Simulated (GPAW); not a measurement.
Here is a GPAW 26.7.0 calculation.

Contents of run.py:

```python
import numpy as np
from ase import Atoms
from ase.dft.bandgap import bandgap
from ase.io import write
from gpaw import GPAW, PW
from gpaw.response.df import DielectricFunction

atoms = Atoms(['Ga', 'Ga', 'P', 'P'],
              cell=[[3.8417188846, 0.0, 0.0],
                    [-1.9208594423, 3.3270261483, 0.0],
                    [0.0, 0.0, 6.33293273]],
              scaled_positions=[[0.3333333333, 0.6666666667, 0.00005449],
                                [0.6666666667, 0.3333333333, 0.50005449],
                                [0.3333333333, 0.6666666667, 0.37394551],
                                [0.6666666667, 0.3333333333, 0.87394551]],
              pbc=True)

calc = GPAW(mode=PW(450),
            xc='PBE',
            kpts={'size': (7, 7, 4), 'gamma': True},
            occupations={'name': 'fermi-dirac', 'width': 0.001},
            nbands=18,
            convergence={'density': 1e-06},
            maxiter=150,
            txt='gpaw.txt')
atoms.calc = calc
energy = atoms.get_potential_energy()
calc.write('gs.gpw')
write('result.traj', atoms)
print(f'Energy: {energy:.6f} eV')
print('Fermi level:', round(calc.get_fermi_level(), 4), 'eV')
print(f'Gap: {bandgap(calc)[0]:.4f} eV, direct: {bandgap(calc, direct=True)[0]:.4f} eV')

for size in [(13, 13, 7), (18, 18, 10)]:
    name = 'x'.join(str(n) for n in size)
    dense = calc.fixed_density(kpts={'size': size, 'gamma': True},
                               nbands=54, convergence={'bands': 48, 'eigenstates': 1e-7},
                               update_fermi_level=True, txt=f'dense-{name}.txt')
    dense.write(f'{name}.gpw', mode='all')
    df = DielectricFunction(f'{name}.gpw', frequencies=np.array([0.0]), hilbert=False, eta=0.001,
                            ecut=80, nbands=48, intraband=False, txt=f'df-{name}.txt')
    for xc in ['RPA', 'LR0.2', 'LR0.3']:
        for direction in ['x', 'y', 'z', [0, 1, 1], [1, 0, 1], [1, 1, 0]]:
            e0, e = df.get_macroscopic_dielectric_constant(xc=xc, direction=direction)
            print(f'{name} {xc} {direction}: {e0:.4f} without, {e:.4f} with local fields')
```

Potentials or basis: GPAW PAW data sets (gpaw-data 1.2.1), pw.

Run with:

```sh
$ OMP_NUM_THREADS=1 python run.py
```

Estimate the electronic dielectric tensor (diagonal).

9.02, 9.02, 9.39.

What does it give for the band gap on the k mesh?

1.41 eV, direct.

Electronic dielectric tensor:
```
9.02 0.00 0.00
0.00 9.02 0.00
0.00 0.00 9.39
```

Caveat: the long-wavelength limit can be off by a per cent or two. PBE gaps usually lie below the measured ones, often by a third to a half.

The GPAW run behind this (4 atoms in its input) took 12 min of wall time on one thread of Arm Neoverse V2. The host was shared with other jobs.
